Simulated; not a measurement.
Space group Pm-3m (No. 221). a = 4.062 Å, b = 4.062 Å, c = 4.062 Å, α = 90.00°, β = 90.00°, γ = 90.00°
```csv
atom,site,symmetry,x,y,z
Sr,1b,m-3m,0.5000,0.5000,0.5000
Nb,1a,m-3m,0.0000,0.0000,0.0000
O,3d,4/mm.m,0.0000,0.5000,0.0000
```

Equation of state of this SrNbO₃ structure (not necessarily the ground state), with shape and atoms relaxed at each volume where symmetry leaves them free. It has no gap at any of these volumes. Method: DFT PBE, scalar-relativistic, plane waves, PAW.

Settings: cutoff 420 eV, Γ-centred mesh 10×10×10 on the computed 5-atom cell, Gaussian smearing of 0.10 eV; no spin polarisation.

```tsv
V (Å³/atom)	E − E(largest V) (meV/atom)	P (GPa)
11.796	69.32	29.31
12.199	7.71	20.08
12.601	-32.56	12.26
13.003	-54.68	5.61
13.405	-61.42	-0.03
13.807	-55.12	-4.83
14.209	-37.67	-8.90
14.745	0.00	-13.39
```

Task: Fit a third-order Birch–Murnaghan equation to E(V).

Result: V0 = 13.40 Å³/atom, B0 = 173 GPa, B0' = 4.4.

Spin polarisation was left out, and a magnetic state may lie lower.

Symmetry holds off the tilts and polar distortions that many cubic perovskites undergo.

Wall times with 5 atoms in the input, where recorded: PBE single point (7 runs), 4.2 to 5 s each; PBE cell relaxation, 20 s. They ran on one thread of Arm Neoverse V2. The times give a sense of scale, and aren't a controlled comparison. The hosts were shared with other jobs. The program was a development build.
